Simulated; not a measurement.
The system is Ta2O5.

```xyz
7
Lattice="3.4008 0.0000 0.0000 -0.0081 3.8602 0.0000 -0.6999 -0.1083 8.1817" Properties=species:S:1:pos:R:3 pbc="T T T"
Ta    1.3540    3.7874    4.4039
Ta    2.3994   -0.0731    8.0193
O     1.4317   -0.0825    6.3326
O     3.0336    3.7603    3.5191
O     1.5357    0.0221    0.8299
O     1.2914    1.8456    4.4828
O     2.6993    1.8519    7.8392
```

The cell comes from a database or a generator and needn't be the stable form of this composition.

```yaml
Program: an electronic-structure code
Task: relaxation of cell and atoms
Functional: PBEsol
Potentials_or_basis: built-in PAW
Cutoff: "420 eV (not typed: the program's choice for these potentials)"
k_mesh: 8 × 7 × 4
Occupations: fermi-dirac, width 0.05 eV
Spin: no spin polarisation
```

At the start: volume 15.34 Å³/atom.

Where does the relaxation end?

It ends after 24 steps and the volume is 13.78 Å³/atom (-10.2 %); space group C2/m (No. 12, to 0.05 Å).

The path:
```
step  energy change (eV)  largest force (eV/Å)  volume (Å³)
   1              0.0000                0.4311       107.41
   2             -0.0799                0.1382       102.63
   3             -0.0881                0.0894       102.48
   4             -0.1539                0.2309       100.05
   5             -0.3505                0.9103        96.99
   6             -0.7208                1.5557        94.12
   7             -0.9138                1.0835        94.30
   8             -1.0100                0.5714        94.01
   9             -1.0679                0.1329        95.65
  10             -1.0772                0.0256        95.85
  11             -1.0775                0.0061        95.89
  12             -1.1557                0.0105        95.89
  13             -1.1663                0.0556        96.35
  14             -1.1668                0.0520        96.32
  15             -1.1667                0.0129        96.36
  16             -1.1668                0.0130        96.36
  17             -1.1671                0.0185        96.36
  18             -1.1670                0.0133        96.39
  19             -1.1673                0.0170        96.38
  20             -1.1675                0.0312        96.42
  21             -1.1676                0.0012        96.43
  22             -1.1714                0.0014        96.43
  23             -1.1715                0.0023        96.48
  24             -1.1718                0.0024        96.48
```

Final structure:
```
CELL_PARAMETERS angstrom
3.82886 0.00492 -0.27131
-0.00349 3.86991 0.02097
-1.44084 -0.06649 6.61281
ATOMIC_POSITIONS crystal
Ta 0.55902 0.97900 0.46905
Ta 0.85237 0.02100 0.05379
O 0.70568 0.00000 0.76143
O 0.01996 0.99880 0.39105
O 0.39146 0.00120 0.13180
O 0.55478 0.49374 0.46270
O 0.85673 0.50626 0.06017
```

Caveat: the plane-wave basis is chosen anew once the cell has moved, so the energies of steps on either side of that aren't comparable; the pressure holds a Pulay correction of +0.7 GPa for the finite cutoff; the PAW data sets come from PBE, with cores solved anew for the run's functional, which leaves a small shift of forces and pressure.

Timing: the PBEsol cell relaxation behind this (7 atoms in its input) took 5.1 min on 4 threads of Arm Neoverse V2, with a peak memory of 0.65 GiB. Command: `dft run input.yaml --threads 4 --pin off --max-ram 11264MiB --backend cpu --events-out ev --progress --plain --runs-dir out`. The host was shared, and the program was a development build.
